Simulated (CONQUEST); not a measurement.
Crystal: YIn5Rh.

```
CELL_PARAMETERS angstrom
4.63782 0.00000 0.00000
0.00000 4.63782 0.00000
0.00000 0.00000 7.44293
ATOMIC_POSITIONS crystal
In 0.50000 0.50000 0.00000
In 0.00000 0.50000 0.30143
In 0.00000 0.50000 0.69857
In 0.50000 0.00000 0.30143
In 0.50000 0.00000 0.69857
Rh 0.00000 0.00000 0.50000
Y 0.00000 0.00000 0.00000
```

The cell is a database's computed one.

```yaml
Program: CONQUEST 1.3
Task: single point
Functional: PBE
Potentials_or_basis: PseudoDojo NC PBE, DZP, grid cutoff 120 Ha
k_mesh: 6 × 6 × 4
Occupations: fermi-dirac, width 0.05 eV
Spin: no spin polarisation
```

On this cell: pressure 3.0 GPa; largest force 0.127 eV/Å; band gap on the k mesh none (metal or under the smearing width).

The same run follows on a disturbed copy (atoms moved at random, drawn with an rms of 0.05 Å):

```
CELL_PARAMETERS angstrom
4.63782 0.00000 0.00000
0.00000 4.63782 0.00000
0.00000 0.00000 7.44293
ATOMIC_POSITIONS crystal
In 0.49290 0.49814 0.99890
In 0.99889 0.49060 0.29832
In 0.99545 0.49895 0.69771
In 0.49933 0.00281 0.30625
In 0.50274 0.99867 0.69488
Rh 0.99297 0.99126 0.49898
Y 0.00118 0.98616 0.00121
```

Task: What does the disturbed cell give?

Result: The energy (extrapolated to zero smearing) moves by +5.8 meV/atom; pressure 3.1 GPa; largest force 0.528 eV/Å; band gap on the k mesh none (metal or under the smearing width).

Forces in eV/Å, atoms in the order of the input:
```
In   0.126 -0.103  0.005
In  -0.024  0.076 -0.038
In   0.047 -0.264  0.128
In  -0.147 -0.114 -0.465
In  -0.293  0.008  0.439
Rh   0.376  0.180  0.004
Y   -0.067  0.236 -0.079
```

Stress tensor (GPa, compression positive):
```
 3.36 -0.03 -0.07
-0.03  2.88 -0.23
-0.07 -0.23  3.14
```

Caveats: the basis of atomic orbitals isn't converged, which shifts pressures, moduli and gaps.

Run times: of two timed runs behind this (PBE single point), the shorter needed 4 min of wall time and the longer 4.2 min, on one thread of Intel Xeon at 2.8 GHz (Skylake/Cascade Lake). Launch command: `OMP_NUM_THREADS=1 Conquest`. The hosts were shared with other jobs, which can slow a run.
